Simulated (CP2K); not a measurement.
YTe:

```xyz
2
Lattice="4.2992 0.0000 0.0000 2.1496 3.7232 0.0000 2.1496 1.2411 3.5103" Properties=species:S:1:pos:R:3 pbc="T T T"
Te    0.0000    0.0000    0.0000
Y     4.2992    2.4821    1.7551
```

Program: CP2K 2026.2. Alike in all runs: task band structure; no spin polarisation; cell as given; k mesh 8 × 8 × 8.

Problem. Order these runs on this cell by their pressure, lowest first.
A. level r2SCAN; potentials or basis POTENTIAL_UZH Te GTH-SCAN-q6, Y GTH-SCAN-q11; TZVP-MOLOPT-SCAN-GTH basis; smearing fermi-dirac 0.05 eV; EPS_DEFAULT 1.0E-10; NGRIDS 4; points a segment of the path (NPOINTS) 10; bands added on the path 4; CUTOFF of the grids 675 Ry
B. level PBEsol; potentials or basis POTENTIAL_UZH Te GTH-PBE-q6, Y GTH-PBE-q11; TZVP-MOLOPT-PBE-GTH basis; smearing fermi-dirac 0.1 eV; EPS_DEFAULT 1.0E-10; NGRIDS 4; points a segment of the path (NPOINTS) 8; bands added on the path 2; CUTOFF of the grids 450 Ry
C. level LDA; potentials or basis GTH_POTENTIALS Te GTH-PADE-q6, Y GTH-PADE-q11; TZVP-MOLOPT-PBE-GTH basis; smearing fermi-dirac 0.05 eV; EPS_DEFAULT 1.0E-9; NGRIDS 5; points a segment of the path (NPOINTS) 6; bands added on the path 6; CUTOFF of the grids 450 Ry
D. level TASK; potentials or basis POTENTIAL_UZH Te GTH-SCAN-q6, Y GTH-SCAN-q11; TZVP-MOLOPT-SCAN-GTH basis; smearing fermi-dirac 0.05 eV; EPS_DEFAULT 1.0E-9; NGRIDS 5; points a segment of the path (NPOINTS) 8; bands added on the path 2; CUTOFF of the grids 675 Ry

Solution. C (-1.9 GPa), B (1.1 GPa), A (2.9 GPa), D (7.3 GPa).

Caveats: the basis of atomic orbitals isn't converged, which shifts pressures, moduli and gaps; the potentials were made for another functional, which shifts forces and pressure (some runs).

Wall-clock times with 2 atoms in the input: LDA band structure, 40 s; PBEsol band structure, 53 s; TASK band structure, 2.1 min; r2SCAN band structure, 2.9 min. They ran on one thread of Arm Neoverse V1 or Arm Neoverse V2. Launch command: `OMP_NUM_THREADS=1 cp2k.psmp -i yte_bands.inp -o yte_bands.out`. The times give a sense of scale, and aren't a controlled comparison. The hosts were shared with other jobs.
